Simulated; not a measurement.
# LiPb: enthalpy against pressure

LiPb, Pm-3m, a = 3.575 Å. The structure is a COD entry; whether it is the stable form wasn't checked. The program: PBE, PAW, 420 eV, Γ-centred 12×12×12 mesh on 2 atoms, Gaussian smearing 0.10 eV; no spin polarisation. Cell and atoms are relaxed at each pressure, and no other structure is tried, so the rows at high pressure may lie past a change of phase. y is the enthalpy over the state at zero pressure; there V0 = 22.847 Å³/atom. The pressures are the targets, met within 0.04 GPa.

```tsv
P (GPa)	y (eV/atom)
-1.0	-0.1449
0.0	0.0000
1.0	0.1404
4.0	0.5408
12.0	?
25.0	2.8720
50.0	5.1738
90.0	8.3453
```

Question: Fit y = c1 P + c2 P² + c3 P³ to the other rows, say what c1 and c2 mean, and predict the missing value.

Answer: Least squares on the rows shown. y = 0.13151 P − 0.00072728 P² + 3.2933×10⁻⁶ P³. Since dH/dP = V, c1 is V0: 0.13151 eV/GPa × 160.2 = 21.068 Å³ against 22.847; c2 = −V0/(2B0) gives B0 = 90 GPa, where a Birch–Murnaghan fit to the volumes of the same runs (not shown) gives 32 GPa. The volume falls by 48 % over the range, most steeply at the start, which a cubic can't follow: here c1 isn't V0 and c2 doesn't give B0. Above P = −c2/(3 c3) = 74 GPa the cubic's slope, the volume, would rise with pressure, so the form fails there. With a term in P⁴ added, the coefficient of P becomes 0.1410, 7 % more, which shows how far this figure hangs on the form. At P = 12.0 the fit asked for gives 1.4791 eV/atom. The run gave 1.5054 eV/atom, so the fit is 0.0263 eV/atom too low, within twice the rms miss on the fitted rows (0.0137 eV/atom).

The mesh isn't the same in all rows (12×12×12, 14×14×14). Spin–orbit coupling is left out, which can shift energies with elements as heavy as these.

Cost: 8 of the runs behind this (inputs of 2 atoms) needed 8.7 to 32 s of wall time each (median 22 s), on one thread of AMD EPYC 9R45 (Zen 5), where recorded. Of these: PBE cell relaxation, 8.7 s. Launch command of the longest: `dft run input.yaml --threads 1 --pin off --max-ram 1331MiB --backend cpu --events-out ev --progress --plain --runs-dir out`. Some hosts were shared with other jobs. The program was a development build.
